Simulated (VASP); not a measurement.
CoCN: single point with PBEsol

Crystal: CoCN.

```
CELL_PARAMETERS angstrom
1.40199 0.80944 3.60704
-1.40199 0.80944 3.60704
0.00000 -1.61888 3.60704
ATOMIC_POSITIONS crystal
N 0.43817 0.43817 0.43817
C 0.55512 0.55512 0.55512
Co 0.99750 0.99749 0.99750
```

The cell comes from a database or a generator and needn't be the stable form of this composition.

```
Program             : VASP 6.6.1
Task                : single point
Functional          : PBEsol
Potentials or basis : VASP PAW PBE potentials, release 64 (N, C, Co)
Cutoff              : 520 eV
k mesh              : 11 × 11 × 11
Occupations         : gaussian, width 0.05 eV
Spin                : collinear spin, ferromagnetic start
Starting moments    : [0.0, 0.0, 2.0] μB
```

```json
{"Pressure": "-9.9 GPa", "Largest force": "0.319 eV/Å", "Band gap on the k mesh": "none (metal or under the smearing width)", "Net moment": "0.00 μB per cell", "Valence electrons inside the program's atomic spheres": "N 3.83; C 2.48; Co 8.49"}
```

Forces in eV/Å, atoms in the order of the input:
```
N    0.000  0.000 -0.319
C    0.000  0.000  0.240
Co   0.000  0.000  0.079
```

Stress tensor (GPa, compression positive):
```
-10.36   0.00   0.00
  0.00 -10.36   0.00
  0.00   0.00  -8.87
```

Levels at points of the mesh, in eV from the Fermi level:
Spin up:
| k point | band 6 | band 7 | band 8 | band 9 | band 10 | band 11 | band 12 | band 13 |
| --- | --- | --- | --- | --- | --- | --- | --- | --- |
| (0.00, 0.00, 0.00) | -2.20 | -2.20 | -1.44 | -1.41 | -1.41 | 6.48 | 6.48 | 10.08 |
Spin down:
```csv
k point,band 7,band 8,band 9,band 10,band 11,band 12
"(0.00, 0.00, 0.00)",-2.20,-1.44,-1.41,-1.41,6.48,6.48
```

Run time: 6.4 min on 1 thread of Intel(R) Xeon(R) Platinum 8375C CPU @ 2.90GHz (Ice Lake) (shared host), peak memory 0.27 GiB.

Caveat: the starting moments collapsed, and a magnetic state may lie lower; the PAW data sets were made with another functional, which shifts forces and pressure a little. With open d or f shells a metallic result of PBEsol can be an artefact of self-interaction; +U or a hybrid may open a gap.
